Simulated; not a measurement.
Wanted: the native input for a run.

| Property | Result |
| --- | --- |
| Task | single point |
| Functional | PBE |
| Potentials or basis | built-in PAW |
| Cutoff | 420 eV (not typed: the program's choice for these potentials) |
| k mesh | 4 × 4 × 5 |
| Occupations | fermi-dirac, width 0.05 eV |
| Spin | no spin polarisation |

Crystal: WO3.

```xyz
8
Lattice="5.0910 0.0000 0.0000 0.0000 5.3031 0.0000 0.0000 0.0000 3.9348" Properties=species:S:1:pos:R:3 pbc="T T T"
W     0.0000    2.6515    0.2613
W     2.5455    0.0000    3.6735
O     0.0000    2.6515    1.9910
O     2.5455    0.0000    1.9438
O     1.2727    1.3258    0.0000
O     3.8182    1.3258    0.0000
O     3.8182    3.9773    0.0000
O     1.2727    3.9773    0.0000
```

The cell isn't the ideal one: strained by -4 %.

These files were run (other wordings do the same):

input.yaml

```yaml
crystal:
  lattice:
    - [5.090976, 0.0, 0.0]
    - [0.0, 5.3031, 0.0]
    - [0.0, 0.0, 3.9348]
  atoms:
    - { symbol: W, position: [0.0, 0.5, 0.0664] }
    - { symbol: W, position: [0.5, 0.0, 0.9336] }
    - { symbol: O, position: [0.0, 0.5, 0.506] }
    - { symbol: O, position: [0.5, 0.0, 0.494] }
    - { symbol: O, position: [0.25, 0.25, 0.0] }
    - { symbol: O, position: [0.75, 0.25, 0.0] }
    - { symbol: O, position: [0.75, 0.75, 0.0] }
    - { symbol: O, position: [0.25, 0.75, 0.0] }
hamiltonian:
  xc: pbe
  pseudopotentials: { kind: paw }
kpoints:
  mp_grid: { grid: [4, 4, 5] }
scf:
  occupations: { method: fermi_dirac, width: 0.05 }
output:
  forces: true
  stress: true
  eigenvalues: true
```

Potentials or basis: built-in PAW.

The run is started by

```console
$ dft run input.yaml --threads 4 --pin off --max-ram 11264MiB --backend cpu --events-out ev --progress --plain --runs-dir out
```

It gave:

```yaml
Pressure: 19.1 GPa
Largest_force: 1.213 eV/Å
Band_gap_on_the_k_mesh: 0.70 eV, indirect (least direct gap 0.70 eV)
```

Caveat: odd divisions of the mesh miss points on the zone boundary, where band edges often lie, so the gap on the mesh can be too wide; the pressure holds a Pulay correction of +0.7 GPa for the finite cutoff; spin-orbit coupling is left out, which moves the levels of the heavy elements; the cell was measured hot, at 1200 K; forces of over 1 eV/Å show positions far from the minimum, so gaps and moduli don't describe the material at rest.

It took 2.6 s on 4 threads of AMD EPYC 7B13 (Zen 3) (shared host), peak memory 0.5 GiB.
